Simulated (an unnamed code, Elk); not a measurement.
## Be: eigenvalues along the path

```
CELL_PARAMETERS angstrom
3.74681 0.00000 0.00000
0.00000 3.74681 0.00000
0.00000 0.00000 2.34972
ATOMIC_POSITIONS crystal
Be 0.29741 0.29741 0.00000
Be 0.70259 0.70259 0.00000
Be 0.20259 0.79741 0.50000
Be 0.79741 0.20259 0.50000
```

Atoms are numbered in the order listed.

Structure from Materials Project entry mp-1008501 (possibly hypothetical), not relaxed further. The listed cell was then made from it by scaling, straining or moving an atom.

Computed with DFT, PBE, all-electron APW+lo, Dirac cores, scalar-relativistic bands (Elk 11.2.3 with local patches).

Sampling and basis: a Γ-centred 9×9×14 k mesh, Fermi–Dirac smearing of 0.0816 eV, R·Kmax = 8 on the mean sphere radius, lmax = 10, no spin polarisation; the unnamed code's LAPW agrees with Elk's plain run of this crystal in finding no gap (where the two part, Elk's levels and gaps are left out).

Path points, in fractions of the reciprocal vectors: Γ (0.000, 0.000, 0.000), X (0.000, 0.500, 0.000), M (0.500, 0.500, 0.000), Z (0.000, 0.000, 0.500), R (0.000, 0.500, 0.500), A (0.500, 0.500, 0.500). Levels in eV from the Fermi level; bands 1 to 12, counted from the lowest band of the run. The gap is zero.

```
# k(1/Å) point b1 b2 b3 b4 b5 b6 b7 b8 b9 b10 b11 b12
0.000 Γ -11.00 -4.73 -4.15 -0.83 -0.83 5.07 5.07 7.62 8.12 10.65 15.15 15.15
0.210 - -10.87 -5.28 -4.26 -0.87 0.08 3.94 4.91 8.28 9.06 11.30 14.52 15.28
0.419 - -10.50 -6.61 -3.90 -1.05 1.43 2.54 5.07 8.73 11.34 12.94 13.20 15.66
0.629 - -9.88 -7.91 -3.25 -1.58 1.77 1.80 6.69 9.48 11.78 11.87 14.90 15.12
0.838 X -9.01 -9.01 -2.41 -2.41 1.67 1.67 9.28 9.28 10.51 10.51 16.37 16.37
1.048 - -8.89 -8.89 -3.19 -3.19 2.69 2.69 9.34 9.34 10.66 10.66 15.65 15.65
1.258 - -8.51 -8.51 -4.56 -4.56 4.77 4.77 9.52 9.52 11.10 11.10 14.40 14.40
1.467 - -7.87 -7.87 -5.88 -5.88 7.09 7.09 9.69 9.69 11.81 11.81 13.13 13.13
1.677 M -7.02 -7.02 -6.97 -6.97 8.59 8.59 9.59 9.59 12.29 12.29 12.52 12.52
1.914 - -8.44 -6.87 -6.82 -5.24 6.67 7.68 7.86 11.18 11.40 11.79 12.69 13.34
2.151 - -9.56 -6.46 -6.35 -3.24 4.22 5.21 6.70 9.86 10.86 13.18 13.71 13.75
2.388 - -10.36 -5.82 -5.61 -1.28 1.92 3.43 5.80 8.90 9.96 13.92 14.31 14.33
2.626 - -10.84 -5.10 -4.70 -0.57 0.04 3.65 5.25 8.32 8.93 11.65 14.74 14.90
2.863 Γ -11.00 -4.73 -4.15 -0.83 -0.83 5.07 5.07 7.62 8.12 10.65 15.15 15.15
3.086 - -10.86 -4.55 -3.97 -0.73 -0.73 5.16 5.16 6.15 7.74 12.15 14.55 14.55
3.308 - -10.43 -4.02 -3.42 -0.43 -0.43 3.33 5.45 5.45 8.01 13.20 13.20 13.46
3.531 - -9.73 -3.15 -2.50 0.02 0.02 0.66 5.90 5.90 7.81 10.49 11.74 11.74
3.754 - -8.74 -2.28 -1.41 -1.21 0.52 0.52 6.10 6.48 6.48 7.51 10.50 10.50
3.977 - -7.46 -4.05 -0.23 0.44 0.94 0.94 3.82 4.81 7.02 7.02 9.71 9.71
4.200 Z -5.90 -5.90 1.11 1.11 1.65 1.65 2.45 2.45 7.25 7.25 9.47 9.47
4.409 - -5.79 -5.79 -0.18 -0.18 2.12 2.12 3.50 3.50 7.22 7.22 9.00 9.00
4.619 - -5.46 -5.46 -1.62 -1.62 2.54 2.54 5.00 5.00 6.99 6.99 8.33 8.33
4.829 - -4.94 -4.94 -2.83 -2.83 3.13 3.13 5.33 5.33 6.83 6.83 8.47 8.47
5.038 R -4.50 -4.50 -3.51 -3.51 3.57 3.57 4.89 4.89 6.93 6.93 8.77 8.77
5.248 - -4.42 -4.42 -3.48 -3.48 3.16 3.16 3.95 3.95 8.11 8.11 9.52 9.52
5.457 - -4.21 -4.21 -3.43 -3.43 2.37 2.37 2.70 2.70 10.01 10.01 11.21 11.21
5.667 - -3.93 -3.93 -3.41 -3.41 1.73 1.73 1.84 1.84 11.67 11.67 12.66 12.66
5.877 A -3.77 -3.77 -3.44 -3.44 1.51 1.51 1.51 1.51 12.21 12.21 13.58 13.58
6.114 - -4.09 -4.04 -3.33 -3.24 1.52 1.58 2.12 2.18 11.55 11.71 11.72 12.71
6.351 - -4.75 -4.71 -2.77 -2.62 1.55 1.76 3.57 3.83 8.86 9.62 10.15 11.00
6.588 - -5.35 -5.34 -1.78 -1.59 1.60 2.03 5.33 5.94 6.09 6.73 8.71 10.17
6.825 - -5.76 -5.75 -0.41 -0.19 1.64 2.32 3.55 4.15 6.75 7.65 8.22 9.65
7.062 Z -5.90 -5.90 1.11 1.11 1.65 1.65 2.45 2.45 7.25 7.25 9.47 9.47
7.288 - -7.22 -4.30 -0.51 0.44 0.78 1.91 3.63 4.50 7.01 7.07 9.54 9.55
7.513 - -8.25 -2.91 -2.07 -0.89 0.43 2.44 5.24 5.61 6.61 7.14 10.12 10.54
7.739 - -8.98 -4.48 -1.91 -0.29 0.09 3.02 3.90 6.29 7.05 9.23 11.25 12.29
7.964 - -9.42 -6.03 -2.53 -0.36 1.31 2.65 3.94 6.51 8.21 11.53 12.78 13.59
8.190 - -9.57 -7.31 -2.82 -1.03 1.79 1.94 5.79 7.46 9.36 12.14 14.49 14.84
8.415 - -9.43 -8.30 -2.77 -1.79 1.68 1.76 7.67 9.14 10.32 10.93 15.65 15.98
8.641 X -9.01 -9.01 -2.41 -2.41 1.67 1.67 9.28 9.28 10.51 10.51 16.37 16.37
```

Wall times with 4 atoms in the input: unnamed code, 5.8 s, on one thread of Intel Xeon 6975P-C (Granite Rapids) or Intel Xeon Platinum 8488C (Sapphire Rapids). The hosts were shared, and the unnamed code was a development build.
